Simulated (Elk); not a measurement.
# Ce: computed DOS

```
Ce
1.0
     0.00000    2.33621    2.33621
     2.33621    0.00000    2.33621
     2.33621    2.33621    0.00000
Ce
1
Direct
  0.00000 0.00000 0.00000
```

The cell is the one relaxed in the Materials Project (mp-28), not relaxed further here; entries there can be hypothetical.

Semilocal functionals without a Hubbard term describe localised f shells poorly; where the shell is localised, the real material differs.

Spin–orbit coupling is left out, though it moves levels of the heavy atoms by tenths of an eV or more.

Level of theory: Elk 11.2.3 with local patches, DFT, PBE, all-electron APW+lo, Dirac cores, scalar-relativistic bands.

Sampling and basis: a Γ-centred 11×11×11 k mesh, Fermi–Dirac smearing of 0.0272 eV, R·Kmax = 8 on the mean sphere radius, lmax = 10, no spin polarisation; no run of a second program bears this one out, and levels, gaps and moments can depend on Elk's basis and start.

States per eV and cell, averaged over 0.6 eV, from -3.2 to 0.6 eV, with energies (bin centres) from the Fermi level; empty bins are left out. The partial columns, the largest 3 alone, are parts inside the muffin-tin spheres by angular momentum, or the part between the spheres (interstitial), summed over atoms of an element.

```tsv
E (eV)	total	Ce f	interstitial	Ce d
-3.0	0.03	0.00	0.01	0.01
-2.4	0.29	0.01	0.14	0.12
-1.9	1.10	0.08	0.49	0.44
-1.3	2.24	0.32	0.91	0.82
-0.7	1.68	0.60	0.51	0.48
-0.1	2.44	1.44	0.50	0.40
0.5	9.65	8.58	0.60	0.34
```

Question: Which of the resolved shells contributes most within 0.3 eV of the Fermi level?

Answer: Ce f, with 75 % of all states there; Ce d follows with 9 %.

Question: Where is the centre of the filled Ce f states between -15 eV and the top of the filled states?

Answer: -0.64 eV from the Fermi level.

Time and hardware: the Elk run behind this needed 35 s of wall time on one thread (processor not recorded). Launch command: `OMP_NUM_THREADS=1 elk`.
